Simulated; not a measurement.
Is this MnPd structure stable?

It was relaxed at this level from a cell as deposited in COD.

The calculation used DFT PBE, scalar-relativistic, plane waves, PAW. Settings of the last relaxation (2-atom cell): 420 eV, 20×20×16 k points, Gaussian smearing of 0.10 eV, collinear spin.

```
Mn Pd
1.0
     2.99707    0.00000    0.00000
     0.00000    2.99707    0.00000
     0.00000    0.00000    3.38192
Mn Pd
1 1
Cartesian
  0.0000 0.0000 0.0000
  1.4985 1.4985 1.6910
```

The zero of energy is the elements' standard structures at the same level; no fitted shifts are applied.

Problem. These tests were run: energy against the elements; phonons at Γ. What do they show?

Solution.

| test | result |
| --- | --- |
| energy against the elements | −0.16 eV/atom |
| phonons at Γ | lowest optical mode 184 cm⁻¹ |

It fails none of these tests. Competing phases weren't compared here. Phonons away from Γ weren't computed.

Another magnetic order may lie lower. The run for the phonons used a 20×20×16 k mesh and Gaussian smearing of 0.20 eV. The cell carries site moments Mn 4.0; Pd 0.4 μB.

Wall time of the runs, where recorded: PBE single point (2 atoms), 4.4 s; PBE cell relaxation (2 atoms), 3.9 min; PBE phonon run, 17 min. They ran on one thread of Arm Neoverse V2. The times give a sense of scale, and aren't a controlled comparison. The hosts were shared, so the times are rough. The program was a development build.
